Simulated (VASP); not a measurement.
# k-point mesh for one kind of calculation, how far the need varies

VASP 6.6.1, self-consistent run. Wanted: stress within 1 GPa.

For each material the setting was tightened step by step while the others stayed fixed. A value counts as enough if it and every tighter one keep the quantity within half of the tolerance of the tightest run.

| Material | Functional | k mesh (largest spacing, 1/Å) |
|---|---|---|
| Ir (I4/mmm) | optB86b-vdW | 13 × 13 × 13 (0.22) |
| Mg (R3m) | PBEsol | 9 × 9 × 9 (0.25) |
| RuAl (P4mm) | vdW-DF-cx | 8 × 8 × 8 (0.26) |
| Mg (I4/mmm) | MS2 | 9 × 9 × 9 (0.28) |
| Ba (I4/mmm) | PBE | 4 × 4 × 4 (0.44) |
| BeS (Imm2) | TPSS | 5 × 5 × 5 (0.45) |
| MgS (I4mm) | PBE | 4 × 4 × 4 (0.52) |
| MgO (I4mm) | PBEsol | 4 × 4 × 4 (0.65) |

The spacing is the largest over the three reciprocal axes, with the factor 2π.

## The tuned input of one series: Ba (I4/mmm), self-consistent run

PBE; PAW potentials Ba_sv (PBE set).

INCAR:
```
GGA = PE
ISMEAR = 1
SIGMA = 0.4
LWAVE = F
LCHARG = F
ISIF = 2
PREC = SingleN
LASPH = F
LREAL = F
ALGO = All
EDIFF = 0.001
NELM = 120
GGA_COMPAT = F
ENCUT = 180
NBANDS = 6
ISEARCH = 0
ADDGRID = F
```

KPOINTS:
```
Automatic mesh
0
Gamma
  4 4 4
  0 0 0
```

POSCAR:
```
Ba
1.0
   -2.5065000000      2.5065000000      2.5440975000
    2.5065000000     -2.5065000000      2.5440975000
    2.5065000000      2.5065000000     -2.5440975000
Ba
1
Direct
    0.0000000000      0.0000000000      0.0000000000
```

Commands:
```
cat potpaw_PBE.64/Ba_sv/POTCAR > POTCAR
mpirun -np 1 vasp_std > vasp.out
```

Wall-clock times: PBE relaxation (2 runs), 3.5 to 16 min each on one MPI rank; vdW-DF-cx relaxation (2 atoms), 12 min on one MPI rank; MS2 relaxation, 15 min on one MPI rank; optB86b-vdW relaxation, 20 min on one MPI rank; PBEsol relaxation (2 runs, 2 to 3 atoms), 5.7 to 48 min each on 1 to 2 MPI ranks; TPSS relaxation (2 atoms), 29 min on one MPI rank. They ran on various Intel Xeon processors. This isn't a like-for-like benchmark. The hosts were shared, so the times are rough.
